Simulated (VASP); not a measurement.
A run of VASP 6.6.1:

File INCAR:

```
SYSTEM = TiPt3
ALGO = Normal
EDIFF = 1E-6
EDIFFG = -0.05
ENCUT = 600
GGA = PE
IBRION = 2
ISIF = 3
ISMEAR = 0
LASPH = .True.
LCHARG = .False.
LREAL = .False.
LWAVE = .False.
NELM = 100
NSW = 100
PREC = Accurate
SIGMA = 0.1
```

The input KPOINTS:

```
k-points
0
Gamma
  6 6 6
  0 0 0
```

The input POSCAR:

```
TiPt3
1.0
    3.8970000000      0.0000000000      0.0000000000
    0.0000000000      3.8970000000      0.0000000000
    0.0000000000      0.0000000000      3.8970000000
Ti Pt
1 3
Direct
    0.0000000000      0.0000000000      0.0000000000
    0.0000000000      0.5000000000      0.5000000000
    0.5000000000      0.0000000000      0.5000000000
    0.5000000000      0.5000000000      0.0000000000
```

Potentials or basis: VASP PAW PBE potentials, release 64 (Ti_sv, Pt).

The run is started by

```bash
$ cat potpaw_PBE.64/Ti_sv/POTCAR potpaw_PBE.64/Pt/POTCAR > POTCAR
$ mpirun -np 1 vasp_std > vasp.out
```

Hardware: 1 thread of Intel(R) Xeon(R) 6975P-C (Granite Rapids) (shared host).

Task: How long does it take, and how much memory?

Result: Run time: 35 s on 1 thread of Intel(R) Xeon(R) 6975P-C (Granite Rapids) (shared host), peak memory 0.21 GiB. Counts: scf iterations 38, k points 20, ion steps 3.
